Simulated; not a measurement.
MgSiH6O6: gradients before and after relaxing the atoms

Start: an entry of the Crystallography Open Database (COD; perhaps a calculated or model structure), atoms as given.

```cif
data_structure
_symmetry_space_group_name_H-M 'P 1'
_symmetry_Int_Tables_number 1
_cell_length_a 5.1131
_cell_length_b 5.1898
_cell_length_c 7.3303
_cell_angle_alpha 90.000
_cell_angle_beta 90.030
_cell_angle_gamma 90.000
_cell_volume 194.52
loop_
_atom_site_label
_atom_site_type_symbol
_atom_site_fract_x
_atom_site_fract_y
_atom_site_fract_z
_atom_site_occupancy
Mg1 Mg 0.75900 0.51400 0.25100 1
Mg2 Mg 0.24100 0.01400 0.74900 1
Si3 Si 0.25000 0.01300 0.25000 1
Si4 Si 0.75000 0.51300 0.75000 1
H5 H 0.45700 0.80300 0.48900 1
H6 H 0.54300 0.30300 0.51100 1
H7 H 0.96300 0.69900 0.98500 1
H8 H 0.03700 0.19900 0.01500 1
H9 H 0.30600 0.54600 0.77400 1
H10 H 0.69400 0.04600 0.22600 1
H11 H 0.77500 0.95100 0.73100 1
H12 H 0.22500 0.45100 0.26900 1
H13 H 0.93500 0.85200 0.44500 1
H14 H 0.06500 0.35200 0.55500 1
H15 H 0.41200 0.69300 0.05300 1
H16 H 0.58800 0.19300 0.94700 1
O17 O 0.36300 0.97700 0.48200 1
O18 O 0.63700 0.47700 0.51800 1
O19 O 0.86300 0.55000 0.97800 1
O20 O 0.13700 0.05000 0.02200 1
O21 O 0.90700 0.80300 0.69300 1
O22 O 0.09300 0.30300 0.30700 1
O23 O 0.45000 0.66100 0.80200 1
O24 O 0.55000 0.16100 0.19800 1
O25 O 0.94800 0.83900 0.32000 1
O26 O 0.05200 0.33900 0.68000 1
O27 O 0.39100 0.70500 0.18000 1
O28 O 0.60900 0.20500 0.82000 1
```

Atom numbers follow the list; atoms alike are taken as one site, whose name carries the number of the first.

Computed with an electronic-structure code: DFT, PBE, plane waves and PAW, scalar-relativistic, 420 eV cutoff, Γ-centred 4×4×3 k-points, Fermi–Dirac smearing 0.02 eV.

The largest force at the start is 3.9 eV/Å. Relaxing the ions at fixed cell moves them by 0.109 Å at most (atom 22, O) and 0.059 Å rms. End positions:

```
CELL_PARAMETERS angstrom
5.11310 0.00000 0.00000
0.00000 5.18980 0.00000
-0.00384 0.00000 7.33030
ATOMIC_POSITIONS crystal
Mg 0.75232 0.50828 0.25104
Mg 0.24768 0.00828 0.74896
Si 0.25232 0.00814 0.24928
Si 0.74768 0.50814 0.75072
H 0.46019 0.79884 0.48941
H 0.53981 0.29884 0.51059
H 0.96468 0.70537 0.98560
H 0.03532 0.20537 0.01440
H 0.30083 0.54393 0.77384
H 0.69917 0.04393 0.22616
H 0.77215 0.95492 0.73144
H 0.22785 0.45492 0.26856
H 0.93126 0.85443 0.44856
H 0.06874 0.35443 0.55144
H 0.40819 0.69025 0.04953
H 0.59181 0.19025 0.95047
O 0.37026 0.96582 0.47927
O 0.62974 0.46582 0.52073
O 0.86985 0.54075 0.97984
O 0.13015 0.04075 0.02016
O 0.88845 0.81190 0.68923
O 0.11155 0.31190 0.31077
O 0.43983 0.66709 0.81287
O 0.56017 0.16709 0.18713
O 0.94709 0.85104 0.31348
O 0.05291 0.35104 0.68652
O 0.39947 0.70526 0.18535
O 0.60053 0.20526 0.81465
```

```tsv
site	atom	moved (Å)	first shell before	first shell after	V_zz before (10²¹ V/m²)	η before
Mg	1	0.045	6 O at 2.01–2.19 Å	6 O at 2.08–2.15 Å	0.54	0.26
Si	3	0.028	6 O at 1.76–1.86 Å	6 O at 1.79–1.83 Å	0.59	0.53
H7	7	0.034	1 O at 0.93 Å	1 O at 0.98 Å	5.44	0.08
H11	11	0.025	1 O at 1.06 Å	1 O at 1.00 Å	1.67	0.16
H13	13	0.035	1 O at 0.92 Å	1 O at 0.99 Å	5.57	0.07
H15	15	0.035	1 O at 0.94 Å	1 O at 1.00 Å	4.83	0.06
O17	17	0.072	1 H at 1.02 Å, 1 Si at 1.81 Å, 1 Mg at 2.06 Å; also 1 H at 1.94 Å	1 H at 0.98 Å, 1 Si at 1.80 Å, 1 Mg at 2.09 Å; also 1 H at 1.95 Å	-11.14	0.99
O21	21	0.109	1 H at 1.06 Å, 1 Si at 1.76 Å, 1 Mg at 2.07 Å; also 1 H at 1.84 Å	1 H at 1.00 Å, 1 Si at 1.79 Å, 1 Mg at 2.15 Å; also 1 H at 1.79 Å	9.52	0.99
O23	23	0.100	1 H at 0.97 Å, 1 Si at 1.76 Å, 1 Mg at 2.16 Å; also 1 H at 1.86 Å	1 H at 1.00 Å, 1 Si at 1.83 Å, 1 Mg at 2.08 Å; also 1 H at 1.75 Å	10.48	0.84
O25	25	0.079	1 H at 0.92 Å, 1 Si at 1.86 Å, 1 Mg at 2.01 Å; also 1 H at 1.82 Å	1 H at 0.99 Å, 1 Si at 1.82 Å, 1 Mg at 2.09 Å; also 1 H at 1.74 Å	9.20	0.98
```

Task: What are V_zz and η after the relaxation?

Result: 

| site | atom | V_zz after | η after | change of V_zz |
| --- | --- | --- | --- | --- |
| Mg | 1 | 0.54 | 0.35 | 0.00 |
| Si | 3 | 0.67 | 0.68 | +0.08 |
| H7 | 7 | 3.55 | 0.09 | -1.89 |
| H11 | 11 | 2.83 | 0.09 | +1.16 |
| H13 | 13 | 3.10 | 0.09 | -2.47 |
| H15 | 15 | 2.88 | 0.10 | -1.95 |
| O17 | 17 | 10.87 | 0.95 | – |
| O21 | 21 | 8.91 | 0.94 | -0.61 |
| O23 | 23 | 9.15 | 0.94 | -1.33 |
| O25 | 25 | 9.67 | 0.91 | +0.47 |

The largest change of V_zz along a kept axis is on H13, from 5.57 to 3.10. In per cent, |V_zz| changes by 0 on Mg, +14 on Si, -44 to +70 on H, -13 to +5 on O (all sites that start above 0.5, bar those whose gradient vanishes or changes sign or whose main axis turns by over 40°). On O17 the largest principal value lies along another axis in the second run, so the two V_zz can't be compared directly. The table leaves out 4 of the 14 sites, with |V_zz| up to 10.88; their tensors move by 1.84 at most along any direction. The statements above cover all sites. Forces this large mark an entry whose positions are poorly determined or wrongly transcribed.

The database entry as given showed forces above 3 eV/Å or a pressure above 30 GPa, though relaxing it moves no atom far.

Run times: of two timed runs behind this (inputs of 28 atoms), the shorter took 49 s of wall time and the longer 3.5 min, on one thread of Intel Xeon Platinum 8375C (Ice Lake). Launch command: `dft run input.yaml --threads 1 --pin off --max-ram 3072MiB --backend cpu --events-out ev --progress --plain --runs-dir out`. The hosts were shared, and the program was a development build.
